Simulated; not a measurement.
TaS2:

```
Ta S
1.0
     3.33852    0.00000    0.00000
    -1.66926    2.89124    0.00000
     0.00000    0.00000   12.55107
Ta S
2 4
Direct
  0.00000 0.00000 0.75000
  0.00000 0.00000 0.25000
  0.33333 0.66667 0.37347
  0.66667 0.33333 0.87347
  0.66667 0.33333 0.62653
  0.33333 0.66667 0.12653
```

The cell is a database's computed one.

| Quantity | Value |
| --- | --- |
| Program | unnamed code |
| Task | relaxation of cell and atoms |
| Functional | PBEsol |
| Dispersion | D4 |
| Potentials or basis | built-in PAW |
| Cutoff | 420 eV (not typed: the program's choice for these potentials) |
| k mesh | 9 × 9 × 3 |
| Occupations | fermi-dirac, width 0.05 eV |
| Spin | no spin polarisation |

At the start: volume 20.19 Å³/atom.

Where does the relaxation end?

It ends after 7 steps and the volume is 17.92 Å³/atom (-11.2 %); space group P6_3/mmc (No. 194, to 0.05 Å).

The path:
```tsv
step	energy change (eV)	largest force (eV/Å)	volume (Å³)
1	0.0000	0.0622	121.15
2	-0.1019	0.0460	114.84
3	-0.1351	0.0413	111.03
4	-0.1511	0.0066	106.53
5	-0.1523	0.0214	107.55
6	-0.1524	0.0012	107.52
7	-0.1511	0.0009	107.52
```

Final structure:
```
Ta S
1.0
     3.27758    0.00000    0.00000
    -1.63879    2.83847    0.00000
     0.00000    0.00000   11.55759
Ta S
2 4
Direct
  0.00000 0.00000 0.75000
  0.00000 0.00000 0.25000
  0.33333 0.66667 0.38491
  0.66667 0.33333 0.88491
  0.66667 0.33333 0.61509
  0.33333 0.66667 0.11509
```

Caveat: the plane-wave basis is chosen anew once the cell has moved, so the energies of steps on either side of that aren't comparable; the PAW data sets come from PBE, with cores solved anew for the run's functional, which leaves a small shift of forces and pressure.

The PBEsol+D4 cell relaxation behind this (6 atoms in its input) took 15 s of wall time on 2 threads of Intel Xeon Platinum 8581C (Emerald Rapids), with a peak memory of 0.5 GiB. Launch command: `dft run input.yaml --threads 2 --pin off --max-ram 5120MiB --backend cpu --events-out ev --progress --plain --runs-dir out`. The host was shared, and the program was a development build.
